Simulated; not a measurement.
## Notes on AlBW

```
W Al B
1.0
     3.19085    0.00000    0.00000
     1.59543   -6.92961    0.00000
     0.00000    0.00000   -3.09159
W Al B
2 2 2
Direct
  0.91002 0.17996 0.75000
  0.08998 0.82004 0.25000
  0.30058 0.39884 0.25000
  0.69942 0.60116 0.75000
  0.46450 0.07100 0.25000
  0.53550 0.92900 0.75000
```

Level: r2SCAN, spin-orbit coupling; 500 eV; 6×6×6 Γ-centred mesh; fermi-dirac occupations (width 0.1 eV); the program, fixed geometry.

The state carries no moments; the state need not be the lowest.

- Stress: The pressure is 3.2 GPa (compression positive), so with the atoms held at these fractions the cell would first expand.
- Forces: The largest is on B5 (and as large on other atoms): 0.23 eV/Å, components (0.00, 0.23, 0.00). It makes 58° with the line to a nearest neighbour, B6 at 1.83 Å.
- Electronic structure: It is a metal, with about 0.96 states/eV a cell as the mean within 0.25 eV of the Fermi level, mostly W d (70 %) and Al p (15 %).
- Formation energy: -0.30 eV an atom against the elements' usual phases (free molecules for gases, crystals otherwise, with no correction for O₂ or N₂), so it is bound against them; other compounds may still compete. Relaxing would lower it.
- Charges: Bader charges in e: Al +1.53, B -0.99, W -0.54. In the mean Al gives up most and B takes most.

Origin: a database entry at a rescaled volume. Caveats: the k mesh is coarse if the cell is a metal.

The run behind this (6 atoms in its input) needed 2.8 min on 2 threads (processor not recorded). The program was a development build.
